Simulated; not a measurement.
Runs of the program on MnSn2. Symmetry: I4/mcm, No. 140, tetragonal system. Conventional cell: a = 6.659 Å, b = 6.659 Å, c = 5.447 Å, α = 90.00°, β = 90.00°, γ = 90.00°. Sn (site symmetry m2m) has 4 Mn at 2.84 Å and 3 Sn at 3.06 to 3.19 Å as nearest neighbours. Mn (site symmetry 422) has 2 Mn at 2.72 Å and 8 Sn at 2.84 Å as nearest neighbours.

```csv
spin,fixed moment (μB),pressure (GPa),moment (μB),largest force (eV/Å)
"collinear, ferromagnetic start",2.0,-9.1,2.00,0.12
"collinear, program default start",0.0,-10.5,0.00,0.08
"collinear, ferromagnetic start",4.0,-6.4,4.00,0.19
"collinear, ferromagnetic start",6.0,(b),6.00,0.24
"collinear, ferromagnetic start",16.0,29.5,16.00,0.67
"collinear, ferromagnetic start",12.0,15.3,12.00,0.30
"collinear, ferromagnetic start",10.0,9.5,10.00,0.01
"collinear, ferromagnetic start",8.0,(c),8.00,(a)
```

Alike in all rows: task single point; level PBEsol; potentials or basis built-in PAW; cell as given; k mesh 5 × 5 × 5; cutoff (eV) 420; smearing fermi-dirac 0.05 eV.

Task: Fill in the values left out.

Result: (a) 0.21; (b) -1.9; (c) 3.7.

Caveats: the total moment is fixed, so each spin has its own Fermi level; the PAW data sets come from PBE, with cores solved anew for the run's functional, which leaves a small shift of forces and pressure; the thresholds are loose for stress; the pressure on the cell as given is tens of GPa (some runs).

Timing: 8 timed runs behind this (PBEsol single point; inputs of 6 atoms) took 5.3 to 13 s of wall time each (median 11 s), on 2 threads of Arm Neoverse V2. Launch command: `dft run input.yaml --threads 2 --pin off --max-ram 5632MiB --backend cpu --events-out ev --progress --plain --runs-dir out`. The hosts were shared with other jobs. The program was a development build.
